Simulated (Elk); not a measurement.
**F K-edge absorption of TlF**

```
Tl F
1.0
     0.00000    2.74750    3.04000
     2.59000    0.00000    3.04000
     2.59000    2.74750    0.00000
Tl F
1 1
Direct
  0.00000 0.00000 0.00000
  0.50000 0.50000 0.50000
```

Atoms are numbered in the order listed.

The geometry is COD entry 1010462, unchecked; take it as a test cell. It is an old determination, and later ones may differ.

No spin–orbit coupling, which matters for the heavy atoms here.

Computed with Elk 11.2.3 with local patches, DFT, PBE, all-electron APW+lo, Dirac cores, scalar-relativistic bands.

Sampling and basis: a Γ-centred 8×8×8 k mesh, Fermi–Dirac smearing of 0.272 eV, R·Kmax = 8 on the mean sphere radius, lmax = 10, no spin polarisation; no run of a second program bears this one out, and levels, gaps and moments can depend on Elk's basis and start.

The F 1s shell is put among the bands by a local orbital, and Im ε is summed over dipole transitions between independent particles: no core hole and no many-body shifts, Lorentzian width 0.27 eV, then smoothed by a Gaussian of σ = 0.45 eV. The mean is that of the xx, yy and zz components. Energies count from the threshold (the core level to the lowest empty state), 655 eV on the Kohn–Sham scale; measured edges lie higher. Heights depend on the basis. Peak positions grow less certain, by 1 to 2 eV, past some 12 eV over an onset, and fine ripples come from the finite k mesh.

Intensity scaled to 100 at the maximum of the mean:

| E − threshold (eV) | mean | E ∥ x | E ∥ y | E ∥ z |
| --- | --- | --- | --- | --- |
| -1.4 | 4 | 3 | 3 | 4 |
| -0.6 | 6 | 5 | 5 | 7 |
| 0.2 | 17 | 13 | 14 | 24 |
| 1.0 | 53 | 32 | 39 | 87 |
| 1.8 | 89 | 56 | 88 | 122 |
| 2.6 | 91 | 84 | 106 | 82 |
| 3.4 | 92 | 99 | 100 | 76 |
| 4.1 | 93 | 105 | 106 | 67 |
| 4.9 | 89 | 124 | 97 | 45 |
| 5.7 | 65 | 110 | 63 | 23 |
| 6.5 | 38 | 68 | 35 | 10 |
| 7.3 | 19 | 35 | 17 | 6 |
| 8.1 | 13 | 21 | 10 | 8 |
| 8.9 | 14 | 15 | 9 | 17 |
| 9.7 | 19 | 14 | 12 | 33 |
| 10.5 | 23 | 14 | 15 | 40 |
| 11.3 | 32 | 16 | 21 | 59 |
| 12.1 | 47 | 23 | 35 | 83 |
| 12.9 | 55 | 27 | 50 | 89 |
| 13.7 | 63 | 34 | 64 | 91 |
| 14.5 | 66 | 43 | 75 | 80 |
| 15.3 | 82 | 60 | 100 | 85 |
| 16.1 | 99 | 92 | 102 | 102 |
| 16.8 | 93 | 109 | 75 | 94 |
| 17.6 | 69 | 81 | 53 | 71 |

Task: List the distinct peaks of the mean spectrum (prominence of 5 units or more within this range), on the full energy grid.

Result: 4.5 eV (93), 16.4 eV (100).

Time and hardware: the Elk run behind this (2 atoms in its input) needed 2.3 min of wall time on one thread (processor not recorded).
